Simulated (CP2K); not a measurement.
# CuPd (Skaergaardite) (Pm-3m) in CP2K: notebook, part 2 of 3

CP2K 2026.2. Earlier steps stand in the parts before.

### Step 3. Single point, revPBE+D3

cupd_scf.inp

```
&GLOBAL
  PROJECT cupd_scf
  RUN_TYPE ENERGY_FORCE
  PRINT_LEVEL LOW
&END GLOBAL
&FORCE_EVAL
  METHOD QS
  STRESS_TENSOR ANALYTICAL
  &DFT
    BASIS_SET_FILE_NAME BASIS_MOLOPT_UZH
    POTENTIAL_FILE_NAME POTENTIAL_UZH
    &MGRID
      CUTOFF 500
      REL_CUTOFF 60
      NGRIDS 4
    &END MGRID
    &QS
      METHOD GPW
      EPS_DEFAULT 1.0E-9
    &END QS
    &KPOINTS
      SCHEME MONKHORST-PACK 9 9 9
      GAMMA_CENTERED T
      SYMMETRY T
      SYMMETRY_BACKEND SPGLIB
    &END KPOINTS
    &SCF
      SCF_GUESS ATOMIC
      EPS_SCF 1.0E-6
      MAX_SCF 100
      ADDED_MOS 16
      CHOLESKY OFF
      EPS_EIGVAL 1.0E-7
      &DIAGONALIZATION ON
        ALGORITHM STANDARD
      &END DIAGONALIZATION
      &MIXING ON
        METHOD BROYDEN_MIXING
        ALPHA 0.4
        BETA 1.5
        NBUFFER 8
      &END MIXING
      &SMEAR ON
        METHOD FERMI_DIRAC
        ELECTRONIC_TEMPERATURE 580.23
      &END SMEAR
    &END SCF
    &XC
      &XC_FUNCTIONAL
        &GGA_X_PBE_R
        &END GGA_X_PBE_R
        &GGA_C_PBE
        &END GGA_C_PBE
      &END XC_FUNCTIONAL
      &VDW_POTENTIAL
        POTENTIAL_TYPE PAIR_POTENTIAL
        &PAIR_POTENTIAL
          TYPE DFTD3
          REFERENCE_FUNCTIONAL revPBE
          PARAMETER_FILE_NAME dftd3.dat
          R_CUTOFF 20
        &END PAIR_POTENTIAL
      &END VDW_POTENTIAL
    &END XC
    &PRINT
      &KPOINTS ON
      &END KPOINTS
      &MULLIKEN ON
      &END MULLIKEN
      &MO ON
        ENERGIES T
        OCCUPATION_NUMBERS T
        &EACH
          QS_SCF 0
        &END EACH
        ADD_LAST NUMERIC
      &END MO
    &END PRINT
  &END DFT
  &SUBSYS
    &CELL
      A 2.9880000000 0.0000000000 0.0000000000
      B 0.0000000000 2.9880000000 0.0000000000
      C 0.0000000000 0.0000000000 2.9880000000
      PERIODIC XYZ
    &END CELL
    &COORD
      SCALED
      Pd  0.5000000000 0.5000000000 0.5000000000
      Cu  0.0000000000 0.0000000000 0.0000000000
    &END COORD
    &KIND Pd
      BASIS_SET TZVP-MOLOPT-PBE-GTH-q18
      POTENTIAL GTH-PBE-q18
    &END KIND
    &KIND Cu
      BASIS_SET TZVP-MOLOPT-PBE-GTH-q11
      POTENTIAL GTH-PBE-q11
    &END KIND
    &PRINT
      &ATOMIC_COORDINATES ON
      &END ATOMIC_COORDINATES
      &CELL ON
      &END CELL
    &END PRINT
  &END SUBSYS
  &PRINT
    &FORCES ON
    &END FORCES
    &STRESS_TENSOR ON
    &END STRESS_TENSOR
  &END PRINT
&END FORCE_EVAL
```

Potentials or basis: POTENTIAL_UZH Pd GTH-PBE-q18, Cu GTH-PBE-q11; TZVP-MOLOPT-PBE-GTH basis.

Started as:

```console
$ OMP_NUM_THREADS=1 cp2k.psmp -i cupd_scf.inp -o cupd_scf.out
```

cupd_scf.out:

```text

 CP2K| version string:                                       CP2K version 2026.2
 CP2K| Input file name                                              cupd_scf.inp

 GLOBAL| Force Environment number                                              1
 GLOBAL| Basis set file name                                    BASIS_MOLOPT_UZH
 GLOBAL| Potential file name                                       POTENTIAL_UZH
 GLOBAL| MM Potential file name                                     MM_POTENTIAL
 GLOBAL| Coordinate file name                                      __STD_INPUT__
 GLOBAL| Method name                                                        CP2K
 GLOBAL| Project name                                                   cupd_scf
 GLOBAL| Run type                                                   ENERGY_FORCE
 GLOBAL| FFT library                                                       FFTW3
 GLOBAL| Diagonalization library                                       ScaLAPACK
 GLOBAL| Cholesky decomposition library                                ScaLAPACK
 GLOBAL| DGEMM library                                                      BLAS
 GLOBAL| Direct generalized diagonalization requested                          F
 GLOBAL| Matrix multiplication library                                 ScaLAPACK
 GLOBAL| Global print level                                                  LOW
 GLOBAL| Total number of message passing processes                             1
 GLOBAL| Number of threads for this process                                    1
 GLOBAL| CPU model name                                                  UNKNOWN

 CELL| Volume [angstrom^3]:                                            26.677294
 CELL| Vector a [angstrom]:       2.988     0.000     0.000   |a| =     2.988000
 CELL| Vector b [angstrom]:       0.000     2.988     0.000   |b| =     2.988000
 CELL| Vector c [angstrom]:       0.000     0.000     2.988   |c| =     2.988000
 CELL| Angle (b,c), alpha [degree]:                                    90.000000
 CELL| Angle (a,c), beta  [degree]:                                    90.000000
 CELL| Angle (a,b), gamma [degree]:                                    90.000000
 CELL| Numerically orthorhombic:                                             YES
 CELL| Periodicity                                                           XYZ

 CELL_REF| Volume [angstrom^3]:                                        26.677294
 CELL_REF| Vector a [angstrom     2.988     0.000     0.000   |a| =     2.988000
 CELL_REF| Vector b [angstrom     0.000     2.988     0.000   |b| =     2.988000
 CELL_REF| Vector c [angstrom     0.000     0.000     2.988   |c| =     2.988000
 CELL_REF| Angle (b,c), alpha [degree]:                                90.000000
 CELL_REF| Angle (a,c), beta  [degree]:                                90.000000
 CELL_REF| Angle (a,b), gamma [degree]:                                90.000000
 CELL_REF| Numerically orthorhombic:                                         YES
 CELL_REF| Periodicity                                                       XYZ

[... 9 lines left out ...]

  Total number of            - Atomic kinds:                                   2
                             - Atoms:                                          2
                             - Shell sets:                                     2
                             - Shells:                                        21
                             - Primitive Cartesian functions:                 13
                             - Cartesian basis functions:                     81
                             - Spherical basis functions:                     69

  Maximum angular momentum of- Orbital basis functions:                        3
                             - Local part of the GTH pseudopotential:          2
                             - Non-local part of the GTH pseudopotential:      4

 MODULE QUICKSTEP: ATOMIC COORDINATES IN ANGSTROM

   Atom Kind Element         X             Y             Z       Z(eff)     Mass
      1    1 Pd   46      1.494000      1.494000      1.494000  18.0000 106.4200
      2    2 Cu   29      0.000000      0.000000      0.000000  11.0000  63.5460

 SCF PARAMETERS         Density guess:                                    ATOMIC
                        --------------------------------------------------------
[... 70 lines left out ...]
 *******************************************************************************

 Extrapolation method: initial_guess

 Number of electrons:                                                         29
 Number of occupied orbitals:                                                 15
 Number of molecular orbitals:                                                31

 Number of orbital functions:                                                 69
 Number of independent orbital functions:                                     69

 SCF WAVEFUNCTION OPTIMIZATION

  Step     Update method      Time    Convergence         Total energy    Change
  ------------------------------------------------------------------------------
     1 NoMix/Diag. 0.40E+00    9.9     1.24516152      -174.8370045131 -1.75E+02
     2 Broy./Diag. 0.40E+00    7.0     0.61626594      -177.5652374271 -2.73E+00
     3 Broy./Diag. 0.40E+00    7.0     0.11555075      -174.9813505585  2.58E+00
     4 Broy./Diag. 0.40E+00    7.0     0.05201647      -174.5417498637  4.40E-01
     5 Broy./Diag. 0.40E+00    7.1     0.02902623      -174.6105000417 -6.88E-02
     6 Broy./Diag. 0.40E+00    7.1     0.01548880      -174.5538650160  5.66E-02
     7 Broy./Diag. 0.40E+00    7.0     0.00134441      -174.5788054273 -2.49E-02
     8 Broy./Diag. 0.40E+00    7.0     0.00313603      -174.5720388453  6.77E-03
     9 Broy./Diag. 0.40E+00    7.0     0.00029942      -174.5709336180  1.11E-03
    10 Broy./Diag. 0.40E+00    7.1     0.00018505      -174.5728859114 -1.95E-03
    11 Broy./Diag. 0.40E+00    7.1     0.00003498      -174.5728961142 -1.02E-05
    12 Broy./Diag. 0.40E+00    7.1     0.00003023      -174.5726419687  2.54E-04
    13 Broy./Diag. 0.40E+00    7.5     0.00000380      -174.5726435472 -1.58E-06
    14 Broy./Diag. 0.40E+00    7.4     0.00000073      -174.5726512162 -7.67E-06

  *** SCF run converged in    14 steps ***

  Electronic density on regular grids:        -28.9999999896        0.0000000104
  Core density on regular grids:               28.9999999819       -0.0000000181
  Total charge density on r-space grids:       -0.0000000077
  Total charge density g-space grids:          -0.0000000077

  Overlap energy of the core charge distribution:               0.00000000009959
  Self energy of the core charge distribution:               -285.82602475190055
  Core Hamiltonian energy:                                     75.35065583004804
  Hartree energy:                                              56.38768242116846
  Exchange-correlation energy:                                -20.41172348985558
  Dispersion energy:                                           -0.07272513696032
  Electronic entropic energy:                                  -0.00051608857307
  Fermi energy:                                                 0.39655080712715

  Total energy:                                              -174.57265121617414
  Total energy (extrapolated to T->0):                       -174.57239317188760

 MO| EIGENVALUES AND OCCUPATION NUMBERS FOR K POINT 1
 MO|
 MO|  Index      Eigenvalue [a.u.]        Eigenvalue [eV]             Occupation
 MO|      1              -2.678551             -72.887071               2.000000
 MO|      2              -1.425022             -38.776830               2.000000
 MO|      3              -1.425019             -38.776737               2.000000
 MO|      4              -1.425019             -38.776737               2.000000
 MO|      5               0.249253               6.782524               2.000000
 MO|      6               0.254024               6.912333               2.000000
[... 504 lines left out ...]
 MO|     30               1.715798              46.689234               0.000000
 MO|     31               1.737878              47.290073               0.000000
 MO| Sum:                                                              29.999982
 MO| E(Fermi):            0.396551 a.u.         10.790696 eV

 [... the levels of further k-points ...]

 !-----------------------------------------------------------------------------!
                     Mulliken Population Analysis

 #  Atom  Element  Kind  Atomic population                           Net charge
       1     Pd       1         17.462149                              0.537851
       2     Cu       2         11.537851                             -0.537851
 # Total charge                             29.000000                 -0.000000

 !-----------------------------------------------------------------------------!

 ENERGY| Total FORCE_EVAL ( QS ) energy [hartree]           -174.572650386385732

 FORCES| Atomic forces [hartree/bohr]
 FORCES|   Atom     x               y               z               |f|
 FORCES|      1 -4.28264517E-10 -4.27542860E-10 -4.32656504E-10   7.43905266E-10
 FORCES|      2  2.66583800E-08  2.66576619E-08  2.66627678E-08   4.61757875E-08
 FORCES| Sum     2.62301155E-08  2.62301190E-08  2.62301113E-08
 FORCES| Total atomic force                                       4.54318924E-08

 STRESS| Analytical stress tensor [bar]
 STRESS|                        x                   y                   z
 STRESS|      x       -4.68796168171E+03   1.77029433492E-02   1.76916704682E-02
 STRESS|      y        1.77029433492E-02  -4.68799478771E+03   1.77237292123E-02
 STRESS|      z        1.76916704682E-02   1.77237292123E-02  -4.68748327071E+03
 STRESS| 1/3 Trace                                            -4.68781324671E+03
 STRESS| Determinant                                          -1.03017475750E+11

 STRESS| Eigenvectors and eigenvalues of the analytical stress tensor [bar]
 STRESS|                        1                   2                   3
 STRESS| Eigenvalues  -4.68800263805E+03  -4.68795514317E+03  -4.68748195891E+03
 STRESS|      x          -0.390088514095      0.919986674353      0.038150624956
 STRESS|      y           0.920598894311      0.388862269343      0.035830312241
 STRESS|      z          -0.018128071202     -0.049098416414      0.998629420025
```

Wall time 2 min (1 thread of Arm Neoverse V2, shared host); peak memory 0.43 GiB.

What came out:

```
Free energy            : -4750.3634 eV
Pressure               : -0.5 GPa
Band gap on the k mesh : none (metal or under the smearing width)
Mulliken charges       : Pd +0.54; Cu -0.54 e
```

Levels at points of the mesh, in eV from the Fermi level:
| k point | band 13 | band 14 | band 15 | band 16 | band 17 | band 18 |
| --- | --- | --- | --- | --- | --- | --- |
| (0.00, 0.00, 0.00) | -0.11 | -0.11 | -0.11 | 8.90 | 8.90 | 8.90 |

Caveat: Mulliken charges move with the basis; the potentials were made for another functional, which shifts forces and pressure; the basis of atomic orbitals isn't converged, which shifts pressures, moduli and gaps; pairwise dispersion overbinds metals, which lowers pressure and volume.

### Step 4. Single point, revPBE+D3(BJ)

Edit cupd_scf.inp of step 3 so:

```diff
@@ -57,3 +57,3 @@
         &PAIR_POTENTIAL
-          TYPE DFTD3
+          TYPE DFTD3(BJ)
           REFERENCE_FUNCTIONAL revPBE
```

Potentials or basis: POTENTIAL_UZH Pd GTH-PBE-q18, Cu GTH-PBE-q11; TZVP-MOLOPT-PBE-GTH basis.

Started as:

```console
$ OMP_NUM_THREADS=1 cp2k.psmp -i cupd_scf.inp -o cupd_scf.out
```

cupd_scf.out:

```text

 CP2K| version string:                                       CP2K version 2026.2
 CP2K| Input file name                                              cupd_scf.inp

 GLOBAL| Force Environment number                                              1
 GLOBAL| Basis set file name                                    BASIS_MOLOPT_UZH
 GLOBAL| Potential file name                                       POTENTIAL_UZH
 GLOBAL| MM Potential file name                                     MM_POTENTIAL
 GLOBAL| Coordinate file name                                      __STD_INPUT__
 GLOBAL| Method name                                                        CP2K
 GLOBAL| Project name                                                   cupd_scf
 GLOBAL| Run type                                                   ENERGY_FORCE
 GLOBAL| FFT library                                                       FFTW3
 GLOBAL| Diagonalization library                                       ScaLAPACK
 GLOBAL| Cholesky decomposition library                                ScaLAPACK
 GLOBAL| DGEMM library                                                      BLAS
 GLOBAL| Direct generalized diagonalization requested                          F
[... 702 lines left out ...]

 !-----------------------------------------------------------------------------!

 ENERGY| Total FORCE_EVAL ( QS ) energy [hartree]           -174.587141035248862

 FORCES| Atomic forces [hartree/bohr]
 FORCES|   Atom     x               y               z               |f|
 FORCES|      1 -4.28264513E-10 -4.27542856E-10 -4.32656501E-10   7.43905259E-10
 FORCES|      2  2.66583800E-08  2.66576619E-08  2.66627678E-08   4.61757875E-08
 FORCES| Sum     2.62301155E-08  2.62301190E-08  2.62301113E-08
 FORCES| Total atomic force                                       4.54318924E-08

 STRESS| Analytical stress tensor [bar]
 STRESS|                        x                   y                   z
 STRESS|      x       -5.91590230860E+04   1.77029433394E-02   1.76916704586E-02
 STRESS|      y        1.77029433394E-02  -5.91590561920E+04   1.77237292026E-02
 STRESS|      z        1.76916704586E-02   1.77237292026E-02  -5.91585446750E+04
 STRESS| 1/3 Trace                                            -5.91588746510E+04
 STRESS| Determinant                                          -2.07042599670E+14

 STRESS| Eigenvectors and eigenvalues of the analytical stress tensor [bar]
 STRESS|                        1                   2                   3
 STRESS| Eigenvalues  -5.91590640424E+04  -5.91590165475E+04  -5.91585433632E+04
 STRESS|      x          -0.390088513934      0.919986674422      0.038150624935
 STRESS|      y           0.920598894379      0.388862269184      0.035830312221
 STRESS|      z          -0.018128071200     -0.049098416383      0.998629420027
```

It took 2.1 min on 1 thread of Arm Neoverse V2, shared host; peak memory 0.43 GiB.

What came out:

```
Free energy            : -4750.7577 eV
Pressure               : -5.9 GPa
Band gap on the k mesh : none (metal or under the smearing width)
Mulliken charges       : Pd +0.54; Cu -0.54 e
```

Caveat: Mulliken charges move with the basis; the potentials were made for another functional, which shifts forces and pressure; the basis of atomic orbitals isn't converged, which shifts pressures, moduli and gaps; pairwise dispersion overbinds metals, which lowers pressure and volume.

### Step 5. Single point, revPBE+D4

Edit cupd_scf.inp of step 4 so:

```diff
@@ -57,6 +57,5 @@
         &PAIR_POTENTIAL
-          TYPE DFTD3(BJ)
+          TYPE DFTD4
           REFERENCE_FUNCTIONAL revPBE
-          PARAMETER_FILE_NAME dftd3.dat
-          R_CUTOFF 20
+          D4_CUTOFF 20
         &END PAIR_POTENTIAL
```

Started as:

```console
$ OMP_NUM_THREADS=1 cp2k.psmp -i cupd_scf.inp -o cupd_scf.out
```

It took 2 min on 1 thread of Arm Neoverse V2, shared host; peak memory 0.42 GiB.

It converged, with:

```
Free energy            : -4750.1337 eV
Pressure               : -1.0 GPa
Band gap on the k mesh : none (metal or under the smearing width)
Mulliken charges       : Pd +0.54; Cu -0.54 e
```

Levels at points of the mesh, in eV from the Fermi level:
```tsv
k point	band 12	band 13	band 14	band 15	band 16	band 17	band 18	band 19
(0.00, 0.00, 0.00)	-1.14	-0.11	-0.11	-0.11	8.90	8.90	8.90	16.70
```

Caveat: Mulliken charges move with the basis; the potentials were made for another functional, which shifts forces and pressure; the basis of atomic orbitals isn't converged, which shifts pressures, moduli and gaps; pairwise dispersion overbinds metals, which lowers pressure and volume.

(Continued in part 3 of 3.)
